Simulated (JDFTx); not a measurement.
AlP, 2 atoms in the cell. Symmetry: F-43m, No. 216, cubic system. Conventional cell: a = 5.451 Å, b = 5.451 Å, c = 5.451 Å, α = 90.00°, β = 90.00°, γ = 90.00°. Around P (site symmetry -43m) lie 4 Al at 2.36 Å. Al (site symmetry -43m) is surrounded by 4 P at 2.36 Å. 

| Item | Value |
| --- | --- |
| Program | JDFTx 1.7.0 (patched build) |
| Task | band structure |
| Functional | HLE16 |
| Potentials or basis | PseudoDojo-SR-PBE-0.5-standard |
| Cutoff | 599 eV |
| Density cutoff | 4789 eV |
| k mesh | 8 × 8 × 8 |
| Occupations | fermi-dirac, width 0.05 eV |
| Spin | no spin polarisation |
| Band ratio of the Davidson solver | 1.3 |
| Bands | 9 |
| Density cutoff over wavefunction cutoff | 8 |
| Max SCF steps | 30 |
| SCF threshold on the energy | 1e-06 Ha |
| Solver of the electrons | minimize |
| Further solve for the empty bands | no |
| Start | density of an earlier self-consistent run, held fixed |
| Path | G-X-W-K-G-L-U-W-L-K-U-X |

Potentials or basis: PseudoDojo-SR-PBE-0.5-standard.

Launch:

```console
$ jdftx -c 1 -i bands.in -o bands.out
```

Hardware: 1 thread of Arm Neoverse V1, on a shared host.

Task: How long does it take, and how much memory?

Result: Run time: 11 s on 1 thread of Arm Neoverse V1, with other jobs on the host, peak memory 0.11 GiB. Counts: scf iterations 0, bands 9, plane waves 1349.
